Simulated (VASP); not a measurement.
A run of VASP 6.6.1 is set up as follows.

File INCAR:

```
  ALGO = Normal
  EDIFF = 1E-6
  ENCUT = 520
  GGA = PE
  ISIF = 2
  ISMEAR = 0
  LASPH = T
  LCHARG = T
  LELF = T
  LREAL = F
  LVHAR = T
  LWAVE = F
  NBANDS = 26
  NELM = 60
  PREC = Accurate
  SIGMA = 0.025
```

File KPOINTS:

```
k-points
0
Gamma
  7 7 4
```

Contents of POSCAR:

```
InAs
1.0
    4.3113997005      0.0000000000      0.0000000000
   -2.1556998503      3.7337816665      0.0000000000
    0.0000000000      0.0000000000      7.0887855800
In As
2 2
Direct
    0.3333333333      0.6666666667      0.0005881400
    0.6666666667      0.3333333333      0.5005881400
    0.3333333333      0.6666666667      0.3749118600
    0.6666666667      0.3333333333      0.8749118600
```

Potentials or basis: VASP PAW PBE potentials, release 64 (In_d, As).

Command:

```console
$ cat potpaw_PBE.64/In_d/POTCAR potpaw_PBE.64/As/POTCAR > POTCAR
$ mpirun -np 1 vasp_std > vasp.out
```

(1) What does it give for the pressure?

(2) Predict the largest force.

## Answers

(1) 2.0 GPa.

(2) 0.010 eV/Å.

Run time: the PBE single point behind this (4 atoms in its input) took 57 s on one MPI rank of Intel Xeon Platinum 8259CL (Skylake/Cascade Lake). The host was shared, so the time is rough.
